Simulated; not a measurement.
**Te2W: the cell at several levels of theory**

How does the equilibrium cell of Te2W in the database structure depend on the functional? It is relaxed with PBE-D3(BJ), r2SCAN+rVV10 and PBE-D4.

The runs shown are made with an electronic-structure code. PAW datasets, plane waves, zero pressure. Spin-unpolarised throughout; all numbers are computed.

**1. The system as given**

It is hexagonal, P6_3/mmc (No. 194); a = 3.562 Å, c = 14.847 Å in the conventional setting, 27.18 Å³ an atom. Te has 3 W at 2.73 Å; W has 6 Te at 2.73 Å.

Coordinates:

```cif
data_structure
_symmetry_space_group_name_H-M 'P6_3/mmc'
_symmetry_Int_Tables_number 194
_cell_length_a 3.5615
_cell_length_b 3.5615
_cell_length_c 14.8472
_cell_angle_alpha 90.000
_cell_angle_beta 90.000
_cell_angle_gamma 120.000
_cell_volume 163.10
loop_
_atom_site_label
_atom_site_type_symbol
_atom_site_symmetry_multiplicity
_atom_site_Wyckoff_symbol
_atom_site_fract_x
_atom_site_fract_y
_atom_site_fract_z
_atom_site_occupancy
Te1 Te 4 f 0.33333 0.66667 0.87082 1
W1 W 2 c 0.33333 0.66667 0.25000 1
```

**2. PBE-D3(BJ): cell and atoms**

Contents of input.yaml:

```yaml
crystal:
  lattice:
    - [3.5615466478, 0.0, 0.0]
    - [-1.7807733239, 3.0843898738, 0.0]
    - [0.0, 0.0, 14.8472257]
  atoms:
    - { symbol: Te, position: [0.33333333, 0.66666667, 0.8708151] }
    - { symbol: Te, position: [0.66666667, 0.33333333, 0.1291849] }
    - { symbol: Te, position: [0.66666667, 0.33333333, 0.3708151] }
    - { symbol: Te, position: [0.33333333, 0.66666667, 0.6291849] }
    - { symbol: W, position: [0.33333333, 0.66666667, 0.25] }
    - { symbol: W, position: [0.66666667, 0.33333333, 0.75] }
kpoints:
  mp_grid: { grid: [12, 12, 2] }
hamiltonian:
  xc: pbe
  dispersion: d3bj
scf:
  occupations: { method: fermi_dirac, width: 0.02 }
relax:
  f_tol: 0.005
  cell: {}
output:
  write_density: true
  write_potential: true
  elf: true
  volumetric_format: npy
```

Launch:

```console
$ dft run input.yaml --threads 2 --pin off --max-ram 18432MiB --backend cpu --events-out ev --progress --plain --runs-dir out
```

The log of the run, cut to the lines that bear on the results:

```text
[...]
Pseudopotentials: kind: paw
Pseudopotential: Te, paw, valence charge 16, recommended cutoff 420 eV (normal), Te.paw
Pseudopotential: W, paw, valence charge 14, recommended cutoff 420 eV (normal), W.paw
Functional definition: PBE
[...]
Crystal: 6 atoms, lattice volume = 163.100 Å³
Basis set: ecut = 420 eV, 3163 PW (Γ), exchange–correlation on 48×48×200 points (8 copies of the dense FFT grid, shifted against one another)
Bands: 56, of which v1, the nominal top of the filled ones, is band 46 counted from 1 (45 counted from 0)
Symmetry: 24 space group operations
Space group: P63/mmc (ITA 194), of the structure as read, at distance tolerance 5.5e-5 Å
k-points: 38 of 288
[...]
  F+E_penalty+E_count = -48693.00832293 eV   max|allowed force component| = 7.180e-4 eV/Å   (the final SCF, on the basis selected at the relaxed cell)
  cell:  # Å, volume = 145.7864 Å³
    - [3.499898336364876, 0.0, 0.0]
    - [-1.749949168182438, 3.0310008699548767, 0.0]
    - [0.0, 0.0, 13.742810650426096]
  atoms:
    - { symbol: Te, position: [0.3333333333333333, 0.6666666666666666, 0.8828370511819648] }
    - { symbol: Te, position: [0.6666666666666666, 0.3333333333333333, 0.11716294881803523] }
    - { symbol: Te, position: [0.6666666666666666, 0.3333333333333333, 0.3828370511819647] }
    - { symbol: Te, position: [0.3333333333333333, 0.6666666666666666, 0.6171629488180354] }
    - { symbol: W, position: [0.3333333333333333, 0.6666666666666666, 0.25] }
    - { symbol: W, position: [0.6666666666666666, 0.3333333333333333, 0.75] }
```

Wall time 47 s (2 threads of AMD EPYC 7R13 (Zen 3), shared host); peak memory 0.75 GiB.

Step by step:

```tsv
step	energy change (meV/atom)	largest force (eV/Å)	pressure (GPa)	volume (Å³/atom)
1	0.0	0.2617	-1.70	27.183
2*	0.7	0.5534	0.30	23.757
3	-20.4	0.1316	-0.86	25.812
4	-29.6	0.0510	-0.44	24.955
5	-32.5	0.0405	0.47	23.947
6	-33.3	0.0042	-0.02	24.304
7	-33.3	0.0004	0.00	24.298
8	-32.8	0.0007	0.00	24.298
```

A star marks a trial step that the optimiser took back.

Step 8 solves the same cell on a plane-wave basis chosen anew, so the energy can jump there without a move.

The table lists every geometry solved, with passes on a fresh basis, whose energies don't compare exactly with the rows above.

|  | before | after | change |
| --- | --- | --- | --- |
| a (Å) | 3.562 | 3.500 | -1.73 % |
| c (Å) | 14.847 | 13.743 | -7.44 % |
| volume (Å³/atom) | 27.183 | 24.298 | -10.62 % |
| shortest distance (Å) | 2.729 | 2.723 | -0.20 % |
| space group | P6_3/mmc | P6_3/mmc | same |

Density in a lattice plane of the grid's cell (edges 3.50 and 13.74 Å, at 0.333 of the third edge), which holds Te and W.

Ten even steps from ' ' (0.05 e/Å³) to '@' (14.07 e/Å³):
```
            
            
            
        ::  
      ::::::
        ::  
            
            
            
            
            
      ::@@::
      ..++..
            
            
            
      ..++..
      ::@@::
            
            
```
Columns run along the first of these edges and rows up along the second, over one cell in 6 and 20 even steps from the bottom left corner. Atoms in the plane (fractional): Te at (0.67, 0.12), Te at (0.67, 0.38), W at (0.67, 0.75).

ELF in the same plane.

Values, 12 rows by 6 columns:
```
0.58 0.59 0.58 0.24 0.08 0.24
0.58 0.53 0.58 0.30 0.23 0.30
0.19 0.38 0.19 0.72 0.02 0.72
0.59 0.54 0.59 0.30 0.20 0.30
0.58 0.59 0.58 0.24 0.08 0.24
0.09 0.12 0.09 0.27 0.46 0.27
0.58 0.14 0.58 0.45 0.12 0.45
0.59 0.23 0.59 0.44 0.26 0.44
0.19 0.27 0.19 0.23 0.19 0.23
0.58 0.23 0.58 0.44 0.26 0.44
0.58 0.14 0.58 0.44 0.11 0.44
0.08 0.10 0.08 0.24 0.46 0.24
```
Columns run along the first of these edges and rows up along the second, over one cell in 6 and 12 even steps from the bottom left corner. Atoms in the plane (fractional): Te at (0.67, 0.12), Te at (0.67, 0.38), W at (0.67, 0.75).

Both are smooth fields of the valence electrons: close to the nuclei they are not physical.

Maxima of ELF outside the ion cores: 0.78 beside Te, off the lines to its neighbours, 1.3 Å from Te; 0.67 on the Te–W line, 1.2 Å from Te.

(Part 1 of 3 ends here.)
